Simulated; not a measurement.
# HfN (P1): convergence with wavefunction cutoff

Aim: find how far wavefunction cutoff must go before the results for HfN settle, at PBEsol. This setting moves, with any that are tied to it; all else stays.

Everything below comes from runs of the program. Logs are shortened: lines on timing, memory, paths and dates and some standing lists are left out, and cuts for length are marked.

## (1) The cell of the first run

The typed cell holds 2 atoms: a = 3.190 Å, b = 3.190 Å, c = 3.190 Å, α = 60.00°, β = 60.00°, γ = 60.00°.

The cell isn't the ideal one: atoms moved at random, drawn with an rms of 0.05 Å.

## (2) With wavefunction cutoff 200 eV

File input.yaml:

```yaml
crystal:
  lattice:
    - [0.0, 2.256, 2.256]
    - [2.256, 0.0, 2.256]
    - [2.256, 2.256, 0.0]
  atoms:
    - { symbol: Hf, position: [0.025578, 0.011518, -0.01355] }
    - { symbol: "N", position: [0.486813, 0.502851, 0.51365] }
hamiltonian:
  xc: pbesol
  pseudopotentials: { kind: paw }
kpoints:
  mp_grid: { grid: [7, 7, 7] }
scf:
  occupations: { method: fermi_dirac, width: 0.05 }
output:
  forces: true
  stress: true
  eigenvalues: true
basis:
  ecutwfc: "200 eV"
```

Potentials or basis: built-in PAW.

Command:

```
dft run input.yaml --threads 2 --pin off --max-ram 5632MiB --backend cpu --events-out ev --progress --plain --runs-dir out
```

Run time: 2 s. Hardware: 2 threads of Arm Neoverse V2, shared host; peak memory 0.3 GiB.

Results:

* Free energy: -15971.3691 eV
* Pressure: -3.6 GPa
* Largest force: 1.382 eV/Å
* Band gap on the k mesh: none (metal or under the smearing width)

## (3) With wavefunction cutoff 250 eV

Changes to input.yaml since step 2:

```diff
@@ -20,2 +20,2 @@
 basis:
-  ecutwfc: "200 eV"
+  ecutwfc: "250 eV"
```

Potentials or basis: built-in PAW.

Command:

```
dft run input.yaml --threads 2 --pin off --max-ram 5632MiB --backend cpu --events-out ev --progress --plain --runs-dir out
```

Run time: 2.1 s. Hardware: 2 threads of Arm Neoverse V2, shared host; peak memory 0.32 GiB.

Results:

| Quantity | Value |
| --- | --- |
| Free energy | -15978.1830 eV |
| Pressure | -0.4 GPa |
| Largest force | 1.331 eV/Å |
| Band gap on the k mesh | none (metal or under the smearing width) |

## (4) With wavefunction cutoff 300 eV

Changes to input.yaml since step 3:

```diff
@@ -20,2 +20,2 @@
 basis:
-  ecutwfc: "250 eV"
+  ecutwfc: "300 eV"
```

Command:

```
dft run input.yaml --threads 2 --pin off --max-ram 5632MiB --backend cpu --events-out ev --progress --plain --runs-dir out
```

Run time: 2.2 s. Hardware: 2 threads of Arm Neoverse V2, shared host; peak memory 0.33 GiB.

What came out:

* Free energy: -15979.7922 eV
* Pressure: 0.0 GPa
* Largest force: 1.336 eV/Å
* Band gap on the k mesh: none (metal or under the smearing width)

## (5) With wavefunction cutoff 350 eV

Changes to input.yaml since step 4:

```diff
@@ -20,2 +20,2 @@
 basis:
-  ecutwfc: "300 eV"
+  ecutwfc: "350 eV"
```

Command:

```
dft run input.yaml --threads 2 --pin off --max-ram 5632MiB --backend cpu --events-out ev --progress --plain --runs-dir out
```

Wall time 2.5 s (2 threads of Arm Neoverse V2, shared host); peak memory 0.35 GiB.

Results:

```
Free energy            : -15980.0774 eV
Pressure               : -0.3 GPa
Largest force          : 1.302 eV/Å
Band gap on the k mesh : none (metal or under the smearing width)
```

## (6) With wavefunction cutoff 400 eV

Changes to input.yaml since step 5:

```diff
@@ -20,2 +20,2 @@
 basis:
-  ecutwfc: "350 eV"
+  ecutwfc: "400 eV"
```

Potentials or basis: built-in PAW.

Command:

```
dft run input.yaml --threads 2 --pin off --max-ram 5632MiB --backend cpu --events-out ev --progress --plain --runs-dir out
```

It took 3.4 s on 2 threads of Arm Neoverse V2, shared host; peak memory 0.36 GiB.

The run converged. Its results:

- Free energy: -15980.1456 eV
- Pressure: 0.1 GPa
- Largest force: 1.334 eV/Å
- Band gap on the k mesh: none (metal or under the smearing width)

## (7) With wavefunction cutoff 450 eV

Changes to input.yaml since step 6:

```diff
@@ -20,2 +20,2 @@
 basis:
-  ecutwfc: "400 eV"
+  ecutwfc: "450 eV"
```

Command:

```
dft run input.yaml --threads 2 --pin off --max-ram 5632MiB --backend cpu --events-out ev --progress --plain --runs-dir out
```

Run time: 3.6 s. Hardware: 2 threads of Arm Neoverse V2, shared host; peak memory 0.37 GiB.

Results (log left out):

| Item | Value |
| --- | --- |
| Free energy | -15980.1579 eV |
| Pressure | 0.0 GPa |
| Largest force | 1.336 eV/Å |
| Band gap on the k mesh | none (metal or under the smearing width) |

## (8) With wavefunction cutoff 500 eV

Changes to input.yaml since step 7:

```diff
@@ -20,2 +20,2 @@
 basis:
-  ecutwfc: "450 eV"
+  ecutwfc: "500 eV"
```

Command:

```
dft run input.yaml --threads 2 --pin off --max-ram 5632MiB --backend cpu --events-out ev --progress --plain --runs-dir out
```

It took 3.8 s on 2 threads of Arm Neoverse V2, shared host; peak memory 0.38 GiB.

Results (log left out):

- Free energy: -15980.1594 eV
- Pressure: 0.0 GPa
- Largest force: 1.335 eV/Å
- Band gap on the k mesh: none (metal or under the smearing width)

## (9) With wavefunction cutoff 600 eV

Changes to input.yaml since step 8:

```diff
@@ -20,2 +20,2 @@
 basis:
-  ecutwfc: "500 eV"
+  ecutwfc: "600 eV"
```

Potentials or basis: built-in PAW.

Command:

```
dft run input.yaml --threads 2 --pin off --max-ram 5632MiB --backend cpu --events-out ev --progress --plain --runs-dir out
```

Wall time 5.3 s (2 threads of Arm Neoverse V2, shared host); peak memory 0.41 GiB.

The run converged. Its results:

| Property | Result |
| --- | --- |
| Free energy | -15980.1601 eV |
| Pressure | 0.0 GPa |
| Largest force | 1.335 eV/Å |
| Band gap on the k mesh | none (metal or under the smearing width) |

## (10) With wavefunction cutoff 800 eV

Changes to input.yaml since step 9:

```diff
@@ -20,2 +20,2 @@
 basis:
-  ecutwfc: "600 eV"
+  ecutwfc: "800 eV"
```

Potentials or basis: built-in PAW.

Command:

```
dft run input.yaml --threads 2 --pin off --max-ram 5632MiB --backend cpu --events-out ev --progress --plain --runs-dir out
```

Output:

```text
Warning: RAYON_NUM_THREADS=2 ignored (pool sized by the plan → 2); use --threads N
Engine: dft, aarch64-unknown-linux-gnu
Pseudopotentials: kind: paw
Pseudopotential: Hf, paw, valence charge 26, recommended cutoff 420 eV (normal), Hf.paw
Pseudopotential: N, paw, valence charge 5, recommended cutoff 420 eV (normal), N.paw
Functional definition: PBEsol
  exchange = pbesol_x
  correlation = pbesol_c
Crystal: 2 atoms, lattice volume = 22.964 Å³
Basis set: ecut = 800 eV, 1243 PW (Γ), exchange–correlation on 60×60×60 points (8 copies of the dense FFT grid, shifted against one another)
Bands: 20, of which v1, the nominal top of the filled ones, is band 16 counted from 1 (15 counted from 0)
Symmetry: 1 space group operations
Space group: P1 (ITA 1), of the structure as read, at distance tolerance 2.8e-5 Å
k-points: 172 of 343 (time reversal used)
Non-local potential: Hf, projectors of the file, l = 0: 3, l = 1: 2, l = 2: 2, l = 3: 3
Non-local potential: N, projectors of the file, l = 0: 2, l = 1: 2, l = 2: 1
PAW form: soft (Blöchl's): semilocal exchange-correlation on the pseudo side does not see the compensation charge
PAW frozen core: Hf, regenerated for the run's functional, and the local potential with it (the file was generated under x = pbe(κ = 0.804, μ = 0.2195149727645171), c = pbe(β = 0.06672455060314922))
PAW frozen core: N, regenerated for the run's functional, and the local potential with it (the file was generated under x = pbe(κ = 0.804, μ = 0.2195149727645171), c = pbe(β = 0.06672455060314922))
PAW one-centre angular grid: Hf, 590 points (default); XC on 64 Gauss nodes
PAW one-centre angular grid: N, 110 points (default); XC on 64 Gauss nodes
Initial density: superposition of atomic densities (neutral atoms: chi_scale 0, normalization atom), corrected by the library's trained network
Initial wavefunctions: pseudopotential atomic-orbital guess
Functional: x = pbesol(κ = 0.804, μ = 0.12345679012345678), c = pbesol(β = 0.046)
SCF iter   1: F=—  HF=-15980.165560 eV  |F-HF|=—  |Δ(HF+E_count)|=         —  Δρ=9.14e-3  dr2=1.75e-2  ethr=1.77e-3  ⟨swp⟩=4.8  Hψ=13805  notcnv=0
preconditioner: auto → Kerker (q_TF=auto, 2.868 Å⁻¹)  [metal: Δε(μ)=0.084 eV  Ē_g=18.969 eV  σ=0.050 eV  W_gap=0.39  n_scr=14 (ndim 8)  ℏωp=41.7 eV  f_vac=0.000  D(μ)=0.68/eV (n_scr^D=0)]
SCF iter   2: F=—  HF=-15980.160976 eV  |F-HF|=—  |Δ(HF+E_count)|=   4.58e-3  Δρ=2.60e-3  dr2=1.16e-3  ethr=5.64e-5  ⟨swp⟩=2.6  Hψ=7169  notcnv=0  defer=22
SCF iter   3: F=—  HF=-15980.160764 eV  |F-HF|=—  |Δ(HF+E_count)|=   2.11e-4  Δρ=9.75e-4  dr2=1.34e-4  ethr=3.76e-6  ⟨swp⟩=2.2  Hψ=4691  notcnv=0  defer=22
SCF iter   4: F=—  HF=-15980.160751 eV  |F-HF|=—  |Δ(HF+E_count)|=   1.38e-5  Δρ=4.62e-4  dr2=3.05e-5  ethr=4.33e-7  ⟨swp⟩=2.0  Hψ=5852  notcnv=0  defer=22
SCF iter   5: F=—  HF=-15980.160733 eV  |F-HF|=—  |Δ(HF+E_count)|=   1.73e-5  Δρ=1.06e-4  dr2=1.87e-6  ethr=9.83e-8  ⟨swp⟩=2.1  Hψ=5389  notcnv=0  defer=22
SCF iter   6: F=—  HF=-15980.160734 eV  |F-HF|=—  |Δ(HF+E_count)|=   1.23e-6  Δρ=2.04e-5  dr2=5.36e-8  ethr=3.23e-10  ⟨swp⟩=3.8  Hψ=16080  notcnv=0
SCF iter   7: F=-15980.160734 eV  HF=-15980.160734 eV  |F-HF|=8.19e-10  |Δ(HF+E_count)|=   7.28e-8  Δρ=4.86e-6  dr2=3.74e-9  ethr=1.73e-10  ⟨swp⟩=4.2  Hψ=12743  notcnv=0
SCF 1 converged in 7 iterations: F = -15980.160734 eV  dr2 = 3.74e-9
SCF converged after 7 iterations
Free energy (F): -15980.160734 eV
Harris-Foulkes:  -15980.160734 eV  (|F-HF|=8.19e-10)
Internal energy: -15980.155031 eV  (E = F + TS)
E sigma→0 (E₀):  -15980.157883 eV
Entropy (-TS):   -0.005703 eV (-2.851 meV/atom)
Fermi energy:    23.972770 eV
--- Per-component energies (eV) ---
  E_band       = 181.438176
  E_kinetic    = 557.231745
  E_local      = -4719.041558  (includes V_loc(G=0)·N_el)
  E_nonlocal   = -1192.166564
  E_hartree    = 2239.813781
  E_xc         = -358.965537
  E_vxc        = -344.460594  (∫ρ·V_xc dr)
  E_paw        = -6929.990200  (= ΣΔE_a)
  E_vpaw       = 1400.250922  (= ΣTr[D̂ρ^β])
  E_aug_tail   = 0.000002  (compensation charges beyond the density's cutoff)
  E_ewald      = -5578.315891
  E_core_change = 1.279190  (= ΣΔE_core)
  E_smearing   = -0.005703  (= −TS)
  E_closure    = -0.000000  (closes the sum)
  Σ components = -15980.160734   (vs F -15980.160734, Δ=0.00e0)
--- Forces (eV/Å), atoms counted from 1 ---
  atom   1  Hf     0.44457864    -0.27011256    -1.22975779
  atom   2  N     -0.44457884     0.27011279     1.22975939
  max |Σ_I F_I| component: 1.60e-6 eV/Å
--- Stress (GPa, compression-positive) ---
       -1.324400      -0.118526      -0.004801
       -0.118526      -1.889748       0.047521
       -0.004801       0.047521       3.253189
  P = ⅓ Tr σ = 0.0130 GPa (0.130 kbar)
--- Band table (eV; the first three rows and the last of 172) ---
  k-point 0: bands = ["-38.8371", "-7.2585", "-7.2430", "-7.2420", "6.3155", "11.2047", "11.2057", "11.2090", "11.2403", "11.3405", "11.3422", "11.3440", "20.6374", "20.6702", "20.7078", "23.4154", "23.6259", "23.7070", "25.5760", "25.7884"]
  k-point 1: bands = ["-38.8252", "-7.4514", "-7.2684", "-7.2600", "6.7647", "11.2097", "11.2219", "11.2280", "11.2507", "11.3265", "11.3295", "11.3430", "19.0395", "19.7917", "19.9366", "23.7232", "24.0500", "24.1849", "26.8498", "27.2478"]
  k-point 2: bands = ["-38.7985", "-7.8765", "-7.3062", "-7.2979", "7.8145", "11.2460", "11.2608", "11.2701", "11.2891", "11.3009", "11.3026", "11.3443", "16.7793", "18.4575", "18.5294", "24.5848", "25.5141", "25.5821", "28.8415", "29.8814"]
  k-point 171: bands = ["-38.7691", "-8.1598", "-7.4653", "-7.3631", "8.6411", "11.2576", "11.2692", "11.2968", "11.3089", "11.3140", "11.3315", "11.4434", "15.4155", "17.7138", "17.8768", "26.0415", "26.7938", "27.3413", "29.9295", "32.0875"]
```

Run time: 8.4 s. Hardware: 2 threads of Arm Neoverse V2, shared host; peak memory 0.47 GiB.

Results:

| Quantity | Value |
| --- | --- |
| Free energy | -15980.1607 eV |
| Pressure | 0.0 GPa |
| Largest force | 1.335 eV/Å |
| Band gap on the k mesh | none (metal or under the smearing width) |

## (11) The series at a glance

```
wavefunction cutoff  energy less the tightest run, at zero smearing (meV/atom)  pressure (GPa)  largest force (eV/Å)  SCF cycles  CPU time (s)  peak memory (GiB)
             200 eV                                                    4395.98           -3.55                 1.382           8           3.7                0.3
             250 eV                                                     988.92           -0.37                 1.331           7             4               0.32
             300 eV                                                     184.28            0.01                 1.336           7           4.2               0.33
             350 eV                                                      41.66           -0.27                 1.302           7           4.8               0.35
             400 eV                                                       7.55            0.12                 1.334           7           6.5               0.36
             450 eV                                                       1.43            0.03                 1.336           7             7               0.37
             500 eV                                                       0.65            0.03                 1.335           7           7.3               0.38
             600 eV                                                       0.31            0.02                 1.335           7            10               0.41
             800 eV                                                       0.00            0.01                 1.335           7            17               0.47
```

Against the tightest run, the energy stays within 1 meV/atom from 500 eV on; the pressure stays within 0.1 GPa from 450 eV on; the largest force stays within 0.005 eV/Å from 400 eV on. The tightest run that finished is the yardstick and may itself not be fully converged.

Caveats: the PAW data sets come from PBE, with cores solved anew for the run's functional, which leaves a small shift of forces and pressure.
